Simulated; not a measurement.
## Run, K$_{2}$SiF$_{6}$

Input file of the program:

```yaml
crystal:
  lattice:
    - [0.0, 4.05647797, 4.05647797]
    - [4.05647797, 0.0, 4.05647797]
    - [4.05647797, 4.05647797, 0.0]
  atoms:
    - { symbol: F, position: [0.79325, 0.20675, 0.20675] }
    - { symbol: F, position: [0.20675, 0.79325, 0.20675] }
    - { symbol: F, position: [0.20675, 0.79325, 0.79325] }
    - { symbol: F, position: [0.79325, 0.20675, 0.79325] }
    - { symbol: F, position: [0.20675, 0.20675, 0.79325] }
    - { symbol: F, position: [0.79325, 0.79325, 0.20675] }
    - { symbol: Si, position: [0.0, 0.0, 0.0] }
    - { symbol: K, position: [0.25, 0.25, 0.25] }
    - { symbol: K, position: [0.75, 0.75, 0.75] }
  symmetry: { tolerance: 0.0003 }
kpoints:
  mp_grid: { grid: [6, 6, 6], shift: [0, 0, 0] }
  band_path:
    path:
      - [0.0, 0.0, 0.0]
      - [0.5, 0.0, 0.5]
      - [0.625, 0.25, 0.625]
      - [0.375, 0.375, 0.75]
      - [0.0, 0.0, 0.0]
      - [0.5, 0.5, 0.5]
      - [0.5, 0.25, 0.75]
      - [0.5, 0.0, 0.5]
    npoints: 8
magnetization:
  spin_polarized: false
scf:
  occupations: { method: fermi_dirac, width: 0.0171 }
  lower_state_search: "off"
  max_iter: 200
hamiltonian:
  pseudopotentials: { kind: paw }
  xc: r2scan
basis:
  ecutwfc: 500
  fft_grid_basis: typed
output:
  forces: true
  stress: true
  eigenvalues: true
  bader: true
  populations: true
  elf: true
  write_potential: true
  volumetric_format: npy
  dos:
    e_range: [-12, 8]
    de: 0.05
    projected: { site_lists: { F: [F], K: [K], Si: [Si] } }
checkpoint:
  read: saved_state
```

The saved state is an earlier solution for the same cell, perhaps on another mesh. 

Output (shortened):

```
Pseudopotentials: kind: paw
Pseudopotential: F, paw, valence charge 7, recommended cutoff 500 eV (meta_gga), F.paw
Pseudopotential: Si, paw, valence charge 4, recommended cutoff 500 eV (meta_gga), Si.paw
Pseudopotential: K, paw, valence charge 9, recommended cutoff 500 eV (meta_gga), K.paw
Functional definition: r2SCAN
  exchange = r2scan_x(k0 = k0, k1 = k1, a1 = a1)
  correlation = r2scan_c
Crystal: 9 atoms, lattice volume = 133.499 Å³
Basis set: ecut = 500 eV, 3383 PW (Γ), exchange–correlation on 180×180×180 points (64 copies of the dense FFT grid, shifted against one another)
Bands: 41, of which v1, the nominal top of the filled ones, is band 32 counted from 1 (31 counted from 0)
Symmetry: 48 space group operations
Space group: Fm-3m (ITA 225), of the structure as read, at distance tolerance 1.5e-3 Å
k-points: 16 of 216
Initial density: read from a saved state, or passed on in memory by an earlier SCF of this step, an earlier step, the calling program or the single point that the run made first
Functional: x = r2scan, c = r2scan; τ floored in thin density (d = 2e-4 eV/Å³)
SCF iter   1: F=-8595.8758 eV  Δρ=6.79e-4  dr2=2.08e-4  dr2_τ=5.59e-4
SCF iter   2: F=-8595.8760 eV  Δρ=3.70e-4  dr2=7.28e-5  dr2_τ=7.19e-5
SCF iter   3: F=-8595.8761 eV  Δρ=1.52e-4  dr2=1.59e-5  dr2_τ=4.01e-6
SCF iter   4: F=-8595.8761 eV  Δρ=3.78e-5  dr2=1.34e-6  dr2_τ=2.69e-7
SCF iter   5: F=-8595.8761 eV  Δρ=6.97e-6  dr2=1.25e-7  dr2_τ=2.24e-8
SCF iter   6: F=-8595.8761 eV  Δρ=3.12e-6  dr2=1.00e-8  dr2_τ=1.36e-9
Free energy (F): -8595.8761 eV
Harris-Foulkes:  -8595.8761 eV  (|F-HF|=9.53e-9)
Internal energy: -8595.8761 eV  (E = F + TS)
E sigma→0 (E₀):  -8595.8761 eV
Fermi energy:    4.4764 eV
--- Per-component energies (eV) ---
  E_band       = -535.4359
  E_kinetic    = 1817.0188
  E_local      = -5256.2749  (includes V_loc(G=0)·N_el)
  E_nonlocal   = 482.4710
  E_hartree    = 1972.4785
  E_xc         = -800.4525
  E_vxc        = -1129.1867  (∫ρ·V_xc dr)
  E_paw        = -3315.3379  (= ΣΔE_a)
  E_vpaw       = -471.7023  (= ΣTr[D̂ρ^β])
  E_aug_tail   = 0.0060  (compensation charges beyond the density's cutoff)
  E_vtau       = 77.2706  (kinetic-family band-sum trace: ∫τ·v_τ [+ j·A + Jᵃ·Aᵃ] dr)
  E_ewald      = -3495.1279
  E_core_change = -0.6572  (= ΣΔE_core)
  E_smearing   =  0.0000  (= −TS)
--- Stress (GPa, compression-positive) ---
        1.5981       0.0000       0.0000
        0.0000       1.5981       0.0000
        0.0000       0.0000       1.5981
  P = ⅓ Tr σ = 1.5981 GPa (15.981 kbar)
--- Löwdin populations: 9 sites ---
  site symbol       q [e]
     0      F      7.5525
     1      F      7.5525
     2      F      7.5525
     3      F      7.5525
     4      F      7.5525
     5      F      7.5525
     6     Si      2.0605
     7      K      8.1306
     8      K      8.1306
  spilling = 0.0057 (of n_electrons = 64.0000)
--- Bader charges: 9 sites ---
  site symbol  charge [e]  shift [e]
     0      F     -0.8758     0.0015
     1      F     -0.8758     0.0015
     2      F     -0.8758     0.0015
     3      F     -0.8758     0.0015
     4      F     -0.8758     0.0015
     5      F     -0.8758     0.0015
     6     Si      3.4180     0.0089
     7      K      0.9185     0.0000
     8      K      0.9185     0.0000
```

Origin: a database entry at a rescaled volume.

The run behind this (9 atoms in its input) took 44 s of wall time on one thread (processor not recorded). The program was a development build.
